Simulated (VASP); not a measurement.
# SnS (Cmcm) in VASP: further runs

Aim: see how the results for SnS move with the level of theory and the settings. Levels: PBE, PBEsol. Tasks: equation of state.

Everything below comes from runs of VASP 6.6.1. Logs are shortened: lines on timing, memory, paths and dates and some standing lists are left out, and cuts for length are marked.

## (1) Starting point

It takes space group Cmcm (No. 63, orthorhombic). Conventional cell: a = 4.148 Å, b = 11.480 Å, c = 4.177 Å, α = 90.00°, β = 90.00°, γ = 90.00°. Around Sn (site symmetry m2m) lie 5 S at 2.63 to 2.96 Å. S (site symmetry m2m) has 5 Sn at 2.63 to 2.96 Å as nearest neighbours.

Measurements of this composition are mostly on another form, of space group No. 62.

## (2) Equation of state, PBE, 23.37 Å³/atom (volume scaled by 0.94)

INCAR

```
SYSTEM = SnS
  PREC = Accurate
  ENCUT = 520
  EDIFF = 1E-7
  ISMEAR = -1
  SIGMA = 0.05
  LREAL = .FALSE.
  LASPH = .TRUE.
  NELM = 80
  ALGO = Normal
  ISIF = 2
  LWAVE = .FALSE.
  LCHARG = .FALSE.
  GGA = PE
  NBANDS = 28
```

KPOINTS

```
regular mesh
0
G
  7 7 7
  0 0 0
```

POSCAR

```
SnS
1.0
    2.0316615895     -5.6228242640      0.0000000000
    2.0316615895      5.6228242640      0.0000000000
    0.0000000000      0.0000000000      4.0917311761
Sn S
2 2
Direct
    0.1200000000      0.8800000000      0.7500000000
    0.8800000000      0.1200000000      0.2500000000
    0.3490000000      0.6510000000      0.7500000000
    0.6510000000      0.3490000000      0.2500000000
```

Potentials or basis: VASP PAW PBE potentials, release 64 (Sn_d, S).

On the command line:

```bash
$ cat potpaw_PBE.64/Sn_d/POTCAR potpaw_PBE.64/S/POTCAR > POTCAR
$ mpirun -np 1 vasp_std > vasp.out
```

OUTCAR:

```text
SYSTEM = SnS
   PREC = Accurate
   ENCUT = 520
   EDIFF = 1E-7
   ISMEAR = -1
   LREAL = .FALSE.
   LASPH = .TRUE.
   NELM = 80
   ISIF = 2
   GGA = PE

 Found     64 irreducible k-points:

 Following reciprocal coordinates:
            Coordinates               Weight
  0.000000  0.000000  0.000000      1.000000
  0.142857 -0.000000  0.000000      4.000000
  0.285714  0.000000  0.000000      4.000000
  0.428571 -0.000000  0.000000      4.000000
  0.142857  0.142857  0.000000      2.000000
  0.285714  0.142857  0.000000      4.000000
   k-points           NKPTS =     64   k-points in BZ     NKDIM =     64   number of bands    NBANDS=     28
   number of dos      NEDOS =    301   number of ions     NIONS =      4
   total plane-waves  NPLWV =  69120
   dimension x,y,z NGX =    48 NGY =   48 NGZ =   30
   dimension x,y,z NGXF=    96 NGYF=   96 NGZF=   60
   ions per type =               2   2
   NGX,Y,Z   is equivalent  to a cutoff of  13.35, 13.35, 12.19 a.u.
   NGXF,Y,Z  is equivalent  to a cutoff of  26.69, 26.69, 24.38 a.u.
 SYSTEM =  SnS
   PREC   = accura    normal or accurate (medium, high low for compatibility)
   ISTART =      0    job   : 0-new  1-cont  2-samecut
   ICHARG =      2    charge: 1-file 2-atom 10-const
   ISPIN  =      1    spin polarized calculation?
   LNONCOLLINEAR =      F non collinear calculations
   LSORBIT =      F    spin-orbit coupling
   LASPH  =      T    aspherical Exc in radial PAW
   ENCUT  =  520.0 eV  38.22 Ry    6.18 a.u.  11.12 11.12  7.61*2*pi/ulx,y,z
   NELM   =     80;   NELMIN=  2; NELMDL= -5     # of ELM steps
   EDIFF  = 0.1E-06   stopping-criterion for ELM
   LREAL  =      F    real-space projection
   EDIFFG = 0.1E-05   stopping-criterion for IOM
   NSW    =      0    number of steps for IOM
   IBRION =     -1    ionic relax: 0-MD 1-quasi-New 2-CG
   NFREE  =      0    steps in history (QN), initial steepest desc. (CG)
   ISIF   =      2    stress and relaxation
   ISYM   =      2    0-nonsym 1-usesym 2-fastsym
   POTIM  = 0.5000    time-step for ionic-motion
   TEBEG  =    0.0;   TEEND  =   0.0 temperature during run
   PSTRESS=    0.0 pullay stress
   NELECT =      40.0000    total number of electrons
   NUPDOWN=      -1.0000    fix difference up-down
   EMIN   =  10.00;   EMAX   =-10.00  energy-range for DOS
   EFERMI =   0.00;   METHOD = LEGACY
   ISMEAR =    -1;   SIGMA  =   0.05  broadening in eV -4-tet -1-fermi 0-gaus
   EFERMI_NEDOS =   21; number of points for ismear=-14 and -15
   IALGO  =     38    algorithm
   IMIX   =      4    mixing-type and parameters
     AMIX     =   0.40;   BMIX     =  1.00
     AMIX_MAG =   1.60;   BMIX_MAG =  1.00
  volume/ion in A,a.u.               =      23.37       157.72
  Fermi-wavevector in a.u.,A,eV,Ry     =   1.233617  2.331199 20.705510  1.521812
  Thomas-Fermi vector in A             =   2.368341
   LORBIT       =      0    0 simple, 1 ext, 2 COOP (PROOUT), +10 PAW based schemes
   GGA     = PE    functional components
   LHFCALC =     F    Hartree Fock is set to
   AEXX    =    0.0000 exact exchange contribution
   IVDW    =     0    specifies the selected vdW correction
   LEPSILON=     F    determine dielectric tensor
   LRPA    =     F    only Hartree local field effects (RPA)
 non-spin polarized calculation
  energy-cutoff  :      520.00
  volume of cell :       93.49
 maximum number of plane-waves:      2535
 NGX is ok and might be reduce to    48
   NGX = 23   NGY = 23   NGZ = 15

 number of electron      39.9999994 magnetization

 Free energy of the ion-electron system (eV)
  ---------------------------------------------------
  ext. energy  EPLUGINS =         0.00000000
  ---------------------------------------------------
  free energy    TOTEN  =       -17.60361751 eV

  energy without entropy =      -17.60358707  energy(sigma->0) =      -17.60360229

 E-fermi :   7.0463     XC(G=0): -10.0422

 val. band max:        6.7521086983   @ k =   0.2857   0.2857   0.0000
 cond. band min:       7.3606863202   @ k =   0.4286   0.4286   0.0000
 fundamental gap:      0.6085776218
 Fermi energy:         7.0463138754

 k-point     1 :       0.0000    0.0000    0.0000
  band No.  band energies     occupation
      1     -14.7587      2.00000
      2     -14.7574      2.00000
      3     -14.7323      2.00000
      4     -14.7285      2.00000
      5     -14.7257      2.00000
      6     -14.7136      2.00000
[... 20 lines left out ...]
     27      12.6073      0.00000
     28      12.9565      0.00000

 k-point     2 :       0.1429   -0.0000    0.0000
  band No.  band energies     occupation
      1     -14.7555      2.00000
      2     -14.7549      2.00000
      3     -14.7360      2.00000
      4     -14.7282      2.00000
      5     -14.7249      2.00000
      6     -14.7085      2.00000
[... 20 lines left out ...]
     27      12.9047      0.00000
     28      13.2580      0.00000

 k-point     3 :       0.2857    0.0000    0.0000
  band No.  band energies     occupation
      1     -14.7496      2.00000
      2     -14.7480      2.00000
      3     -14.7420      2.00000
      4     -14.7323      2.00000
      5     -14.7205      2.00000
      6     -14.6984      2.00000
[... 20 lines left out ...]
     27      13.1890      0.00000
     28      13.9336      0.00000

 k-point     4 :       0.4286   -0.0000    0.0000
  band No.  band energies     occupation
      1     -14.7464      2.00000
      2     -14.7450      2.00000
      3     -14.7421      2.00000
      4     -14.7357      2.00000
      5     -14.7172      2.00000
      6     -14.6969      2.00000
[... 20 lines left out ...]
     27      14.2826      0.00000
     28      14.8016      0.00000

 k-point     5 :       0.1429    0.1429    0.0000
  band No.  band energies     occupation
      1     -14.7506      2.00000
      2     -14.7472      2.00000
      3     -14.7423      2.00000
      4     -14.7311      2.00000
      5     -14.7231      2.00000
      6     -14.6980      2.00000
[... 20 lines left out ...]
     27      13.4626      0.00000
     28      13.5881      0.00000

 k-point     6 :       0.2857    0.1429    0.0000
  band No.  band energies     occupation
      1     -14.7471      2.00000
      2     -14.7458      2.00000
      3     -14.7417      2.00000
      4     -14.7341      2.00000
      5     -14.7192      2.00000
      6     -14.6951      2.00000
[... 20 lines left out ...]
     27      13.8708      0.00000
     28      14.3422      0.00000

 [... further k-points ...]

------------------------ aborting loop because EDIFF is reached ----------------------------------------

  FORCE on cell =-STRESS in cart. coord.  units (eV):
  Direction    XX          YY          ZZ          XY          YZ          ZX
  --------------------------------------------------------------------------------------
  -------------------------------------------------------------------------------------
  Total        0.8538186      2.1651442      0.8308398      0.0000000      0.0000000      0.0000000
  in kB       14.6329953     37.1068794     14.2391768      0.0000000      0.0000000      0.0000000
  external PRESSURE =      21.9930172 kB  Pullay stress =       0.0000000 kB

 VOLUME and BASIS-vectors are now :
 -----------------------------------------------------------------------------
  energy-cutoff  :      520.00
  volume of cell :       93.49
      direct lattice vectors                 reciprocal lattice vectors
     2.031661590 -5.622824264  0.000000000     0.246103978 -0.088923284  0.000000000
     2.031661590  5.622824264  0.000000000     0.246103978  0.088923284  0.000000000
     0.000000000  0.000000000  4.091731176     0.000000000  0.000000000  0.244395332

 POSITION                                       TOTAL-FORCE (eV/Angst)
 -----------------------------------------------------------------------------------
      2.03166      4.27335      3.06880         0.000000     -0.084452      0.000000
      2.03166     -4.27335      1.02293         0.000000      0.084452     -0.000000
      2.03166      1.69809      3.06880         0.000000     -0.204722      0.000000
      2.03166     -1.69809      1.02293         0.000000      0.204722      0.000000
 -----------------------------------------------------------------------------------
    total drift:                               -0.000000     -0.000000      0.000000

  FREE ENERGIE OF THE ION-ELECTRON SYSTEM (eV)
  ---------------------------------------------------
  free  energy   TOTEN  =       -17.6036175088 eV

  energy  without entropy=      -17.6035870745  energy(sigma->0) =      -17.60360229
```

Wall time 4.8 min (1 thread of Intel Xeon Platinum 8375C at 2.90GHz (Ice Lake), shared host); peak memory 0.32 GiB.

What came out:

| Property | Result |
| --- | --- |
| Free energy | -17.6036 eV |
| Pressure | 2.2 GPa |
| Largest force | 0.205 eV/Å |
| Band gap on the k mesh | 0.61 eV, indirect (least direct gap 0.86 eV) |

Caveat: spin-orbit coupling is left out, which moves the levels of the heavy elements; an odd mesh through Γ misses points on the zone boundary, where band edges often lie; the cell was measured hot, at 905 K.

## (3) Equation of state, PBE, 23.87 Å³/atom (volume scaled by 0.96)

INCAR

```
PREC     = Accurate       # precision mode
ENCUT    = 520            # plane-wave cutoff, eV
EDIFF    = 1E-7           # SCF threshold, eV
ISMEAR   = -1             # smearing method
SIGMA    = 0.05           # smearing width, eV
LREAL    = False          # projectors in reciprocal space
LASPH    = True           # aspherical terms in the spheres
NELM     = 60             # most SCF steps
ALGO     = Normal         # electronic algorithm
ISIF     = 2              # what is computed and relaxed
LWAVE    = False          # write WAVECAR
LCHARG   = False          # write CHGCAR
GGA      = PE             # functional
NBANDS   = 28             # bands
```

KPOINTS

```
Automatic mesh
0
Gamma
  7 7 7
```

POSCAR

```
SnS
1.0
    2.0459695369     -5.6624229227      0.0000000000
    2.0459695369      5.6624229227      0.0000000000
    0.0000000000      0.0000000000      4.1205471338
Sn S
2 2
Direct
    0.1200000000      0.8800000000      0.7500000000
    0.8800000000      0.1200000000      0.2500000000
    0.3490000000      0.6510000000      0.7500000000
    0.6510000000      0.3490000000      0.2500000000
```

Potentials or basis: VASP PAW PBE potentials, release 64 (Sn_d, S).

On the command line:

```bash
$ cat potpaw_PBE.64/Sn_d/POTCAR potpaw_PBE.64/S/POTCAR > POTCAR
$ mpirun -np 1 vasp_std > vasp.out
```

Run time: 4.2 min. Hardware: 1 thread of Intel Xeon Platinum 8375C at 2.90GHz (Ice Lake), shared host; peak memory 0.33 GiB.

The run converged. Its results:

```yaml
Free_energy: -17.6232 eV
Pressure: 0.9 GPa
Largest_force: 0.207 eV/Å
Band_gap_on_the_k_mesh: 0.69 eV, indirect (least direct gap 0.90 eV)
```

Caveat: spin-orbit coupling is left out, which moves the levels of the heavy elements; an odd mesh through Γ misses points on the zone boundary, where band edges often lie; the cell was measured hot, at 905 K.

## (4) Equation of state, PBE, 24.37 Å³/atom (volume scaled by 0.98)

INCAR

```
SYSTEM = SnS
PREC = Accurate ; ENCUT = 520
EDIFF = 1E-7 ; ISMEAR = -1
SIGMA = 0.05 ; LREAL = .FALSE.
LASPH = .TRUE. ; NELM = 80
ALGO = Normal ; ISIF = 2
LWAVE = .FALSE. ; LCHARG = .FALSE.
GGA = PE ; NBANDS = 28
```

KPOINTS

```
regular mesh
0
G
  7 7 7
  0 0 0
```

POSCAR

```
SnS
1.0
    2.0600801175     -5.7014753493      0.0000000000
    2.0600801175      5.7014753493      0.0000000000
    0.0000000000      0.0000000000      4.1489655983
Sn S
2 2
Direct
    0.1200000000      0.8800000000      0.7500000000
    0.8800000000      0.1200000000      0.2500000000
    0.3490000000      0.6510000000      0.7500000000
    0.6510000000      0.3490000000      0.2500000000
```

On the command line:

```bash
$ cat potpaw_PBE.64/Sn_d/POTCAR potpaw_PBE.64/S/POTCAR > POTCAR
$ mpirun -np 1 vasp_std > vasp.out
```

Wall time 4.7 min (1 thread of Intel Xeon Platinum 8375C at 2.90GHz (Ice Lake), shared host); peak memory 0.33 GiB.

Results (log left out):

| Quantity | Value |
| --- | --- |
| Free energy | -17.6270 eV |
| Pressure | -0.3 GPa |
| Largest force | 0.321 eV/Å |
| Band gap on the k mesh | 0.77 eV, indirect (least direct gap 0.94 eV) |

Caveat: spin-orbit coupling is left out, which moves the levels of the heavy elements; an odd mesh through Γ misses points on the zone boundary, where band edges often lie; the cell was measured hot, at 905 K.

## (5) Equation of state, PBE, 25.36 Å³/atom (volume scaled by 1.02)

INCAR, as its differences from that of step 4:

```diff
@@ -4,3 +4,3 @@
 SIGMA = 0.05 ; LREAL = .FALSE.
-LASPH = .TRUE. ; NELM = 80
+LASPH = .TRUE. ; NELM = 100
 ALGO = Normal ; ISIF = 2
```

KPOINTS

```
Automatic mesh
0
G
  7 7 7
  0 0 0
```

POSCAR

```
SnS
1.0
    2.0877354996     -5.7780143529      0.0000000000
    2.0877354996      5.7780143529      0.0000000000
    0.0000000000      0.0000000000      4.2046630578
Sn S
2 2
Direct
    0.1200000000      0.8800000000      0.7500000000
    0.8800000000      0.1200000000      0.2500000000
    0.3490000000      0.6510000000      0.7500000000
    0.6510000000      0.3490000000      0.2500000000
```

On the command line:

```bash
$ cat potpaw_PBE.64/Sn_d/POTCAR potpaw_PBE.64/S/POTCAR > POTCAR
$ mpirun -np 1 vasp_std > vasp.out
```

Wall time 5.4 min (1 thread of Intel Xeon Platinum 8375C at 2.90GHz (Ice Lake), shared host); peak memory 0.34 GiB.

The run converged. Its results:

- Free energy: -17.5937 eV
- Pressure: -2.4 GPa
- Largest force: 0.527 eV/Å
- Band gap on the k mesh: 0.91 eV, indirect (least direct gap 1.01 eV)

Caveat: spin-orbit coupling is left out, which moves the levels of the heavy elements; an odd mesh through Γ misses points on the zone boundary, where band edges often lie; the cell was measured hot, at 905 K.

## (6) Equation of state, PBE, 25.86 Å³/atom (volume scaled by 1.04)

INCAR

```
  ALGO = Normal
  EDIFF = 1E-7
  ENCUT = 520
  GGA = PE
  ISIF = 2
  ISMEAR = -1
  LASPH = True
  LCHARG = False
  LREAL = False
  LWAVE = False
  NBANDS = 28
  NELM = 80
  PREC = Accurate
  SIGMA = 0.05
```

KPOINTS

```
k-points
0
Gamma
  7 7 7
```

POSCAR

```
SnS
1.0
    2.1012926035     -5.8155349779      0.0000000000
    2.1012926035      5.8155349779      0.0000000000
    0.0000000000      0.0000000000      4.2319668298
Sn S
2 2
Direct
    0.1200000000      0.8800000000      0.7500000000
    0.8800000000      0.1200000000      0.2500000000
    0.3490000000      0.6510000000      0.7500000000
    0.6510000000      0.3490000000      0.2500000000
```

Potentials or basis: VASP PAW PBE potentials, release 64 (Sn_d, S).

On the command line:

```bash
$ cat potpaw_PBE.64/Sn_d/POTCAR potpaw_PBE.64/S/POTCAR > POTCAR
$ mpirun -np 1 vasp_std > vasp.out
```

Wall time 4.4 min (1 thread of Intel Xeon Platinum 8375C at 2.90GHz (Ice Lake), shared host); peak memory 0.34 GiB.

Results (log left out):

| Property | Result |
| --- | --- |
| Free energy | -17.5594 eV |
| Pressure | -3.2 GPa |
| Largest force | 0.621 eV/Å |
| Band gap on the k mesh | 0.96 eV, indirect (least direct gap 1.04 eV) |

Caveat: spin-orbit coupling is left out, which moves the levels of the heavy elements; an odd mesh through Γ misses points on the zone boundary, where band edges often lie; the cell was measured hot, at 905 K.

## (7) Equation of state, PBE, 26.35 Å³/atom (volume scaled by 1.06)

INCAR

```
SYSTEM = SnS
  PREC = Accurate
  ENCUT = 520
  EDIFF = 1E-7
  ISMEAR = -1
  SIGMA = 0.05
  LREAL = .FALSE.
  LASPH = .TRUE.
  NELM = 60
  ALGO = Normal
  ISIF = 2
  LWAVE = .FALSE.
  LCHARG = .FALSE.
  GGA = PE
  NBANDS = 28
```

KPOINTS

```
regular mesh
0
G
  7 7 7
  0 0 0
```

POSCAR

```
SnS
1.0
    2.1146769937     -5.8525776007      0.0000000000
    2.1146769937      5.8525776007      0.0000000000
    0.0000000000      0.0000000000      4.2589227593
Sn S
2 2
Direct
    0.1200000000      0.8800000000      0.7500000000
    0.8800000000      0.1200000000      0.2500000000
    0.3490000000      0.6510000000      0.7500000000
    0.6510000000      0.3490000000      0.2500000000
```

On the command line:

```bash
$ cat potpaw_PBE.64/Sn_d/POTCAR potpaw_PBE.64/S/POTCAR > POTCAR
$ mpirun -np 1 vasp_std > vasp.out
```

Run time: 6.1 min. Hardware: 1 thread of Intel Xeon Platinum 8375C at 2.90GHz (Ice Lake), shared host; peak memory 0.34 GiB.

It converged, with:

| Quantity | Value |
| --- | --- |
| Free energy | -17.5148 eV |
| Pressure | -4.0 GPa |
| Largest force | 0.708 eV/Å |
| Band gap on the k mesh | 1.00 eV, indirect (least direct gap 1.07 eV) |

Caveat: spin-orbit coupling is left out, which moves the levels of the heavy elements; an odd mesh through Γ misses points on the zone boundary, where band edges often lie; the cell was measured hot, at 905 K.

## (8) Equation of state, PBE

Potentials or basis: VASP PAW PBE potentials, release 64 (Sn_d, S).

This step only gathers the single runs of the series.

What came out:

```
Equilibrium volume                        : 24.24 Å³/atom
Bulk modulus at fixed shape and positions : 57 GPa
Pressure derivative of the bulk modulus   : 4.3
```

Energy against volume, from the lowest point:
```tsv
volume (Å³/atom)	energy (meV/atom)
23.371	5.85
23.869	0.95
24.366	0.00
24.863	2.58
25.360	8.32
25.858	16.91
26.355	28.05
```

Caveat: the cell was scaled at fixed shape and fractional positions, which overstates the stiffness of a crystal with free parameters, most of all of layers and chains; the cell was measured hot, at 905 K.

## (9) Equation of state, PBEsol, 23.37 Å³/atom (volume scaled by 0.94)

INCAR

```
PREC     = Accurate       # precision mode
ENCUT    = 520            # plane-wave cutoff, eV
EDIFF    = 1E-7           # SCF threshold, eV
ISMEAR   = -1             # smearing method
SIGMA    = 0.05           # smearing width, eV
LREAL    = False          # projectors in reciprocal space
LASPH    = True           # aspherical terms in the spheres
NELM     = 80             # most SCF steps
ALGO     = Normal         # electronic algorithm
ISIF     = 2              # what is computed and relaxed
LWAVE    = False          # write WAVECAR
LCHARG   = False          # write CHGCAR
GGA      = PS             # functional
NBANDS   = 28             # bands
```

KPOINTS

```
Automatic mesh
0
Gamma
  7 7 7
```

POSCAR

```
SnS
1.0
    2.0316615895     -5.6228242640      0.0000000000
    2.0316615895      5.6228242640      0.0000000000
    0.0000000000      0.0000000000      4.0917311761
Sn S
2 2
Direct
    0.1200000000      0.8800000000      0.7500000000
    0.8800000000      0.1200000000      0.2500000000
    0.3490000000      0.6510000000      0.7500000000
    0.6510000000      0.3490000000      0.2500000000
```

Potentials or basis: VASP PAW PBE potentials, release 64 (Sn_d, S).

On the command line:

```bash
$ cat potpaw_PBE.64/Sn_d/POTCAR potpaw_PBE.64/S/POTCAR > POTCAR
$ mpirun -np 1 vasp_std > vasp.out
```

It took 2 min on 1 thread of AMD EPYC 9R45 (Zen 5), shared host; peak memory 0.29 GiB.

It converged, with:

* Free energy: -19.1348 eV
* Pressure: -1.0 GPa
* Largest force: 0.151 eV/Å
* Band gap on the k mesh: 0.55 eV, indirect (least direct gap 0.79 eV)

Caveat: the PAW data sets were made with another functional, which shifts forces and pressure a little; spin-orbit coupling is left out, which moves the levels of the heavy elements; an odd mesh through Γ misses points on the zone boundary, where band edges often lie; the cell was measured hot, at 905 K.

(Continued in part 2 of 2.)
